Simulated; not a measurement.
The system is YbNi2.

```
Yb Ni
1.0
     0.00000    3.54950    3.54950
     3.54950    0.00000    3.54950
     3.54950    3.54950    0.00000
Yb Ni
2 4
Direct
  0.75000 0.75000 0.75000
  0.50000 0.50000 0.50000
  0.12500 0.62500 0.12500
  0.12500 0.12500 0.62500
  0.62500 0.12500 0.12500
  0.12500 0.12500 0.12500
```

Base run:

```yaml
Program: an electronic-structure code
Functional: PBE
Potentials_or_basis: built-in PAW
Cutoff: "420 eV (not typed: the program's choice for these potentials)"
k_mesh: 7 × 7 × 7
Occupations: fermi-dirac, width 0.05 eV
Spin: no spin polarisation
```

Its results: band gap on the k mesh none (metal or under the smearing width); pressure 2.0 GPa.

The run is repeated on the same cell with these changes: k mesh from 7 × 7 × 7 to 5 × 5 × 5; spin from no spin polarisation to non-collinear spin, random start. What comes out?

Band gap on the k mesh none (metal or under the smearing width); pressure 1.9 GPa; net moment 0.14 μB per cell.

Several settings changed at once, so the effect can't be laid on one alone.

Caveats: without U or exact exchange the f levels are misplaced, which can close gaps and shift moments and volumes; spin-orbit coupling is left out, which moves the levels of the heavy elements (some runs); the starting moments weren't kept (some runs).

Timing: one of the runs behind this, the PBE single point (6 atoms in its input), took 5.7 s (wall time) on 2 threads of AMD EPYC 7R43 (Zen 3), with a peak memory of 0.52 GiB. Launch command: `dft run input.yaml --threads 2 --pin off --max-ram 5632MiB --backend cpu --events-out ev --progress --plain --runs-dir out`. The host was shared with other jobs. The program was a development build.
